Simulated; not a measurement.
## Ideal shear of a crystal plane in Cu

All numbers below come from an electronic-structure code, DFT PBE, scalar-relativistic, plane waves, PAW. Settings: plane waves to 420 eV, k-mesh 26×26×5 (Γ-centred), Gaussian smearing 0.15 eV. No spin polarisation. Energies are free energies at this smearing, counted from the undisturbed cell; pressure is positive in compression.

Reference structure (relaxed at this level):

```
Cu
1.0
     1.81487   -1.81487    0.00000
     1.81487    0.00000   -1.81487
     7.25950    7.25950    7.25950
Cu
6
Direct
  0.66667 0.66667 0.08332
  0.00000 0.00000 0.91665
  0.33333 0.33333 0.24998
  0.66667 0.66667 0.58332
  0.00000 0.00000 0.41665
  0.33333 0.33333 0.74998
```

The cut lies on the cell's a–b face, a (1 1 1) plane (indices in the standard cell, whose axes needn't be the Cartesian ones shown) of area 5.70 Å², between layers 2.10 Å apart. Vector c is tilted by f times 1·a + 0·b (length 2.567 Å) with the atoms' Cartesian places fixed: one unrelaxed fault a cell. The traction is dγ/du, the slope of γ against the slip u in Å. Some rows repeat others by symmetry and weren't run.

| f | γ (mJ/m²) | traction (GPa) |
| --- | --- | --- |
| 0.0000 | 0 | 0.0 |
| 0.1000 | 68 | 5.1 |
| 0.2000 | 250 | 8.6 |
| 0.3000 | 485 | 9.1 |
| 0.4000 | 683 | 5.8 |
| 0.5000 | 762 | 0.0 |
| 0.6000 | 683 | -5.8 |
| 0.8000 | 250 | -8.6 |

Question: Read off the first barrier and the stress needed to climb it, and compare with Frenkel's sinusoid.

Answer: The first sampled maximum lies at f = 0.500, a slip of 1.28 Å, with γ ≈ 762 mJ/m², which stands in for the unstable fault energy γ_us, and the steepest sampled slope before it is 9.1 GPa. A sinusoid γ = γ_us sin²(πu/λ) with its maximum there has λ = 2.57 Å and a largest slope πγ_us/λ = 9.3 GPa (1 mJ/m² per Å = 0.01 GPa). The stand-in is too high: the stress and forces give a traction of 18.8 GPa across the line at this point, so it is no saddle, and slip that bends off the line crosses lower.

Question: Is there a metastable fault on this line?

Answer: Apart from points where γ returns to about zero, no local minimum shows among the samples, so at this sampling the line offers no fault for a dislocation to split on; a fault can still lie off the line.

The cut is rigid; relaxing the faces lowers these energies and usually the stresses.

In a metal these slopes depend on the k mesh and the smearing.

Cost: 6 runs of about 40 core-minutes in all, on Arm Neoverse V1 (shared hosts).